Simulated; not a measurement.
Cu2O with Rb replacing Cu: gradients before and after relaxing the atoms

Start: a supercell of Cu2O (cuprite type, Pn-3m) built from a structure deposited in the COD (the entry's cell lengths or inner coordinates differ somewhat from later room-temperature determinations), with all atoms left at the host's positions.

Space group R-3m:H (No. 166); a = 12.0491, c = 7.3785 Å, γ = 120.00°.

```csv
site,Wyckoff,site symmetry,x,y,z
Rb,3a,-3m,0.0000,0.0000,0.0000
Cu2,9e,.2/m,0.6667,0.8333,0.3333
Cu5,18h,.m,0.9167,0.0833,0.3333
Cu6,18f,.2,0.2500,0.2500,0.0000
O17,6c,3m,0.0000,0.0000,0.7500
O18,18h,.m,0.6667,0.8333,0.0833
```

One atom of each set is listed; the run and its k-mesh use a cell of 24 atoms with edges of 7.38, 7.38, 7.38 Å.

All values are calculated (DFT, PBE, plane waves and PAW, scalar-relativistic, 420 eV cutoff, Γ-centred 3×3×3 k-points, Fermi–Dirac smearing 0.01 eV), not measured.

The largest force at the start is 10 eV/Å. Relaxing the ions at fixed cell moves them by 0.513 Å at most (atom 17, O) and 0.231 Å rms. End positions:

Rb (0.0000, 0.0000, 0.0000)
Cu2 (0.6667, 0.8333, 0.3333)
Cu5 (0.9147, 0.0853, 0.3651)
Cu6 (0.2704, 0.2704, 0.0000)
O17 (0.0000, 0.0000, 0.6805)
O18 (0.6758, 0.8379, 0.0835)

```csv
site,moved (Å),first shell before,first shell after,V_zz before (10²¹ V/m²),η before
Rb,0.000,"2 O at 1.84 Å, angle 180°","2 O at 2.36 Å, angle 180°",-13.75,0.00
Cu2,0.000,"2 O at 1.84 Å, angle 180°","2 O at 1.85 Å, angle 180°",-5.58,0.15
Cu5,0.238,"2 O at 1.84 Å, angle 180°","2 O at 1.81–1.83 Å, angle 179°",-6.26,0.06
Cu6,0.245,"2 O at 1.84 Å, angle 180°","2 O at 1.83 Å, angle 159°",-5.27,0.22
O17,0.513,"1 Rb at 1.84 Å, 3 Cu at 1.84 Å",3 Cu at 1.81 Å,-0.80,0.00
O18,0.095,4 Cu at 1.84 Å,4 Cu at 1.83–1.85 Å,-0.19,0.20
```

Task: What are V_zz and η after the relaxation?

Result: 

```tsv
site	V_zz after	η after	change of V_zz
Rb	-26.2	0.00	-12.42
Cu2	-5.14	0.42	+0.44
Cu5	-6.23	0.40	+0.03
Cu6	-5.75	0.31	-0.48
O17	-11.87	0.00	-11.07
O18	1.84	0.90	–
```

The largest change of V_zz along a kept axis is on Rb, from -13.75 to -26.2. Small gradients that grow severalfold: O18 (-0.19 to 1.84). In per cent, |V_zz| changes by +90 on Rb, -8 to +9 on Cu (all sites that start above 2). Where |V_zz| stays above 0.1 and the axes keep their order, η moves most on Cu5, from 0.06 to 0.40. On Cu6 V_xx and V_yy change places (or their axes turn by over 50°), so the two values of η hide a larger change. On O18 the largest principal value lies along another axis in the second run, so the two V_zz can't be compared directly. The electronic state changes along with the positions (a gap opens), so the changes aren't those of geometry alone.

The defect repeats with the cell of 24 atoms, so it feels its images: sites between two images don't show the values beside a lone defect, and zeros or small values of η there can come from the images' arrangement. Cu carries a gradient in the pure host already, so the values there aren't the defect's effect alone. Semilocal functionals underestimate gradients at Cu(I) with two or three neighbours, in Cu₂O by a fifth to nearly a half. Without spin–orbit coupling (the program notes it for Rb) the gradients can shift by some per cent, and by up to a factor of two, as the program warns.
Before: The run isn't spin-polarised, and a state with spin may lie lower. The defect cell has no gap above 0.1 eV on its mesh, so the values can hang on the smearing and the k-mesh. The cell keeps the host's lattice, where the PBE pressure is 14 GPa. The neighbours have not yet relaxed around the defect (largest force 10 eV/Å), so the values at and beside it are those of a strained start, not of the defect in a real crystal.
After: The relaxation keeps the site symmetry -3m of the start, so the impurity can't leave its site, and an angle of 180° at it is imposed, not found; a start off the site could end lower. The cell keeps the host's lattice, where the PBE pressure is 10 GPa.

Run times: of two timed runs behind this (inputs of 24 atoms), the shorter took 53 s of wall time and the longer 4.6 min, on one thread of AMD EPYC 7R43 (Zen 3). Launch command: `dft run input.yaml --threads 1 --pin off --max-ram 3072MiB --backend cpu --events-out ev --progress --plain --runs-dir out`. The machines were shared with other jobs. The program was a development build.
